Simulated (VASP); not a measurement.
The system is NbB2.

```
Nb B
1.0
     3.08600    0.00000    0.00000
    -1.54300    2.67255    0.00000
     0.00000    0.00000    3.30600
Nb B
1 2
Direct
  0.00000 0.00000 0.00000
  0.66667 0.33333 0.50000
  0.33333 0.66667 0.50000
```

- Program: VASP 6.6.1
- Task: single point
- Functional: PBEsol
- Potentials or basis: VASP PAW PBE potentials, release 64 (Nb_sv, B)
- Cutoff: 520 eV
- k mesh: 10 × 10 × 8
- Occupations: fermi-dirac, width 0.05 eV
- Spin: no spin polarisation

On this cell: pressure 0.3 GPa; largest force under 0.003 eV/Å; band gap on the k mesh none (metal or under the smearing width).

The same run follows on a disturbed copy (atoms moved at random, drawn with an rms of 0.05 Å):

```
Nb B
1.0
     3.08600    0.00000    0.00000
    -1.54300    2.67255    0.00000
     0.00000    0.00000    3.30600
Nb B
1 2
Direct
  0.99811 0.99417 0.01043
  0.66036 0.33009 0.49481
  0.34040 0.65553 0.51806
```

Problem. What changes?

Solution. The energy (extrapolated to zero smearing) moves by +13.7 meV/atom; pressure 0.8 GPa; largest force 0.936 eV/Å; band gap on the k mesh none (metal or under the smearing width).

Forces in eV/Å, atoms in the order of the input:
```
Nb   0.104 -0.039 -0.203
B    0.688 -0.302  0.558
B   -0.792  0.342 -0.355
```

Stress tensor (GPa, compression positive):
```
 1.91 -0.30  0.09
-0.30  1.53 -0.03
 0.09 -0.03 -0.93
```

Caveats: the PAW data sets were made with another functional, which shifts forces and pressure a little.

Timing: of two timed runs behind this (PBEsol single point; inputs of 3 atoms), the shorter needed 23 s of wall time and the longer 1.7 min, on one MPI rank of Intel Xeon Platinum 8488C (Sapphire Rapids). Launch command: `mpirun -np 1 vasp_std > vasp.out`. The hosts were shared, so the times are rough.
